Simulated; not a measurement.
The cell is the one relaxed in the Materials Project (mp-10564), not relaxed further here; entries there can be hypothetical.

Input and log of a run on SrN2: DFT, PBE, all-electron LAPW, scalar-relativistic.

```yaml
crystal:
  lattice:
    - [-1.9055202593, 1.9055202593, 3.1450337593]
    - [1.9055202593, -1.9055202593, 3.1450337593]
    - [1.9055202593, 1.9055202593, -3.1450337593]
  atoms:
    - { symbol: Sr, position: [0.0, 0.0, 0.0] }
    - { symbol: "N", position: [0.59929214, 0.59929214, 0.0] }
    - { symbol: "N", position: [0.40070786, 0.40070786, 0.0] }
kpoints:
  mp_grid: { grid: [12, 12, 12] }
  band_path:
    path:
      - [0.0, 0.0, 0.0]
      - [0.0, 0.0, 0.5]
      - [0.25, 0.25, 0.25]
      - [0.0, 0.5, 0.0]
      - [0.0, 0.0, 0.0]
      - [0.5, 0.5, -0.5]
      - [0.3417733376, 0.6582266624, -0.3417733376]
      - [-0.3417733376, 0.3417733376, 0.3417733376]
      - [0.0, 0.0, 0.0]
    npoints: 8
scf:
  occupations: { method: fermi_dirac, width: 0.08 }
hamiltonian:
  xc: pbe
  pseudopotentials: { kind: all_electron, lapw: { basis_error: 0.001 } }
output:
  forces: true
  stress: true
  eigenvalues: true
  populations: true
  dos: { projected: true, de: 0.2, e_range: [-14, 8] }
```

What the program printed:

```
Sr: projections on atomic orbitals take those of the free atom 1s2 2s2 2p6 3s2 3p6 3d10 4s2 4p6 5s2, of charge +0.00 (hamiltonian.pseudopotentials.projection_atoms)
N: projections on atomic orbitals take those of the free atom 1s2 2s2 2p3, of charge +0.00 (hamiltonian.pseudopotentials.projection_atoms)
LAPW: plane waves up to 14.105 Å⁻¹, error target 1.0e-3 eV per atom; small_component_spin mean_spin; N in spheres of 0.625 Å, 7 of its electrons in bands, Dirac shells []; Sr in spheres of 0.832 Å, 28 of its electrons in bands, Dirac shells []
Engine: dft
Pseudopotentials: kind: all_electron
Pseudopotential: Sr, LAPW, valence charge 28, Koelling and Harmon's equation, gaussian nucleus
Pseudopotential: N, LAPW, valence charge 7, Koelling and Harmon's equation, gaussian nucleus
Functional definition: PBE
  parameter kappa = 0.804
  parameter beta = 0.06672455060314922
  exchange = pbe_x(kappa = kappa, mu = beta*pi^2/3)
  correlation = pbe_c(beta = beta)
Crystal: 3 atoms, lattice volume = 45.679 Å³
Basis set: ecut = 757.9535716149527 eV, 2135 PW (Γ), FFT grids on a1+a3, a2+a3, a3, exchange–correlation at level 2
Bands: 26, of which v1, the nominal top of the filled ones, is band 21 counted from 1 (20 counted from 0)
Symmetry: 16 space group operations
Space group: I4/mmm (ITA 139), of the structure as read, at distance tolerance 3.6e-5 Å
k-points: 163 of 1728
Non-local potential: Sr, projectors of the file, none
Non-local potential: N, projectors of the file, none
Initial density: superposition of atomic densities (chi_scale 0.1, normalization cell, long waves kept (reshape's long-wave potential 0.00 eV rms))
Initial wavefunctions: plane waves of lowest kinetic energy (no species holds an atomic orbital)
Functional: x = pbe(κ = 0.804, μ = 0.2195149727645171), c = pbe(β = 0.06672455060314922)
iter 1 solved again at ethr=8.60e-3 eV; its pass at ethr=1.00e-1 eV (dr2=3.61e0 eV) is discarded
SCF iter   1: F=—  HF=-89502.012837 eV  |F-HF|=—  |Δ(HF+E_count)|=         —  Δρ=7.91e-2  dr2=3.63e0  ethr=8.60e-3  ⟨swp⟩=2.1  Hψ=27382  notcnv=0
preconditioner: auto → Kerker (q_TF=auto, 2.690 Å⁻¹)  [metal: Δε(μ)=0.019 eV  Ē_g=16.356 eV  σ=0.080 eV  W_gap=0.06  n_scr=14 (ndim 8)  ℏωp=23.3 eV  f_vac=0.000  D(μ)=2.15/eV (n_scr^D=14)]
SCF iter   2: F=—  HF=-89501.020642 eV  |F-HF|=—  |Δ(HF+E_count)|=   9.92e-1  Δρ=3.48e-2  dr2=7.82e-1  ethr=8.60e-3  ⟨swp⟩=3.0  Hψ=12335  notcnv=0  defer=2
SCF iter   3: F=—  HF=-89500.836964 eV  |F-HF|=—  |Δ(HF+E_count)|=   1.84e-1  Δρ=1.40e-2  dr2=1.19e-1  ethr=1.86e-3  ⟨swp⟩=3.0  Hψ=12411  notcnv=0
iter 4 solved again at ethr=1.53e-5 eV; its pass at ethr=2.83e-4 eV (dr2=6.44e-3 eV) is discarded
SCF iter   4: F=—  HF=-89500.828821 eV  |F-HF|=—  |Δ(HF+E_count)|=         —  Δρ=3.57e-3  dr2=6.42e-3  ethr=1.53e-5  ⟨swp⟩=2.0  Hψ=21304  notcnv=0
the basis was enlarged: its passes take 83.3 KiB over the memory plan, 1 of 1 planned eigensolver slots
SCF iter   5: F=—  HF=-89500.832937 eV  |F-HF|=—  |Δ(HF+E_count)|=   4.12e-3  Δρ=8.98e-4  dr2=4.32e-4  ethr=1.53e-5  ⟨swp⟩=3.0  Hψ=11926  notcnv=0
SCF iter   6: F=—  HF=-89500.832905 eV  |F-HF|=—  |Δ(HF+E_count)|=   3.11e-5  Δρ=4.55e-4  dr2=9.77e-5  ethr=1.03e-6  ⟨swp⟩=3.0  Hψ=11905  notcnv=0
SCF iter   7: F=—  HF=-89500.832988 eV  |F-HF|=—  |Δ(HF+E_count)|=   8.27e-5  Δρ=1.63e-4  dr2=1.56e-5  ethr=2.33e-7  ⟨swp⟩=3.0  Hψ=11775  notcnv=0
SCF iter   8: F=—  HF=-89500.832999 eV  |F-HF|=—  |Δ(HF+E_count)|=   1.10e-5  Δρ=3.39e-5  dr2=5.49e-7  ethr=3.70e-8  ⟨swp⟩=3.0  Hψ=12217  notcnv=0
SCF iter   9: F=-89500.833000 eV  HF=-89500.833000 eV  |F-HF|=4.84e-8  |Δ(HF+E_count)|=   5.72e-7  Δρ=9.04e-6  dr2=4.28e-8  ethr=1.31e-9  ⟨swp⟩=3.0  Hψ=11913  notcnv=0
SCF 1 converged in 9 iterations: F = -89500.833000 eV  dr2 = 4.28e-8
the search or the solves at the SCF's close seem to have found levels that the self-consistency loop had missed (the run counts 2). By its estimate they hold under 1e-12 electrons; where the run keeps them, the occupations were computed again with them
NSCF: frozen V_eff on 65 k-points
SCF converged after 9 iterations
Free energy (F): -89500.833000 eV
Harris-Foulkes:  -89500.833000 eV  (|F-HF|=4.84e-8)
Internal energy: -89500.800311 eV  (E = F + TS)
E sigma→0 (E₀):  -89500.816655 eV
Entropy (-TS):   -0.032689 eV (-10.896 meV/atom)
Fermi energy:    10.771364 eV
--- Per-component energies (eV) ---
  E_band       = -4721.721300
  E_kinetic    = 92061.175199
  E_xc         = -3237.693900
  E_electrostatic = -178324.281610  (all electrons and nuclei)
  E_smearing   = -0.032689  (= −TS)
  E_closure    = 0.000000  (closes the sum)
  E_atoms      = -89480.975558  (free atoms, spherical and without spin; not in F)
  Σ components = -89500.833000   (vs F -89500.833000, Δ=0.00e0)
  Basis errors (estimates in eV, not in F): energy 6.1e-4 per atom: plane waves 5.8e-4 (3.6e-4 summed), levels above the bands 5.1e-35, relativity 1.1e-7, radial functions 2.9e-5, core shells 5.9e-10; eigenvalues (radial functions only) 1.4e-6; not estimated: angular momenta, meshes, grids; target (lapw.basis_error) 1.0e-3; muffin-tin radii N 0.625 Å, Sr 0.832 Å
--- Forces (eV/Å), atoms counted from 1 ---
  atom   1  Sr    -0.00000000    -0.00000000     0.00000000
  atom   2  N      0.00000000    -0.00000000     0.07839180
  atom   3  N     -0.00000000    -0.00000000    -0.07839180
  max |Σ_I F_I| component: 2.17e-18 eV/Å
--- Stress (GPa, compression-positive) ---
        1.456132       0.000000      -0.000000
        0.000000       1.456132       0.000000
       -0.000000       0.000000       0.612045
  P = ⅓ Tr σ = 1.1748 GPa (11.748 kbar)
--- Band table (eV; the first three rows and the last of 163) ---
  k-point 0: bands = ["-367.7365", "-367.7291", "-317.0978", "-239.4812", "-239.4812", "-239.4379", "-111.4314", "-111.4294", "-111.3961", "-111.3961", "-111.3894", "-24.5592", "-11.0606", "-6.5459", "-6.5459", "-6.3944", "0.7080", "3.2465", "4.5919", "4.5919", "9.7889", "9.7889", "12.9487", "13.2093", "15.5606", "17.7347"]
  k-point 1: bands = ["-367.7365", "-367.7291", "-317.0978", "-239.4812", "-239.4812", "-239.4379", "-111.4315", "-111.4294", "-111.3961", "-111.3961", "-111.3894", "-24.5537", "-11.0869", "-6.5671", "-6.5059", "-6.4078", "0.6886", "3.2542", "4.4265", "4.5742", "9.6475", "9.9934", "13.2159", "13.5093", "15.8355", "17.6449"]
  k-point 2: bands = ["-367.7365", "-367.7291", "-317.0978", "-239.4812", "-239.4812", "-239.4379", "-111.4315", "-111.4294", "-111.3961", "-111.3961", "-111.3894", "-24.5388", "-11.1375", "-6.6249", "-6.4516", "-6.4454", "0.6477", "3.2605", "4.1639", "4.5377", "9.2932", "10.5345", "13.9714", "14.1359", "16.5953", "17.0052"]
  k-point 162: bands = ["-367.7365", "-367.7291", "-317.0978", "-239.4812", "-239.4812", "-239.4379", "-111.4315", "-111.4294", "-111.3961", "-111.3961", "-111.3894", "-24.5149", "-11.0077", "-7.0595", "-6.6705", "-6.6705", "0.4756", "4.3652", "4.3652", "4.8283", "11.3980", "12.0364", "12.0364", "14.6613", "16.3763", "17.4634"]
--- Löwdin populations: 3 sites ---
  site symbol       q [e]
     0     Sr     36.2809
     1      N      7.6352
     2      N      7.6352
  spilling = 0.008629 (of n_electrons = 52.000000)
```

The run behind this (3 atoms in its input) needed 3.9 min on one thread (processor not recorded). The program was a development build.
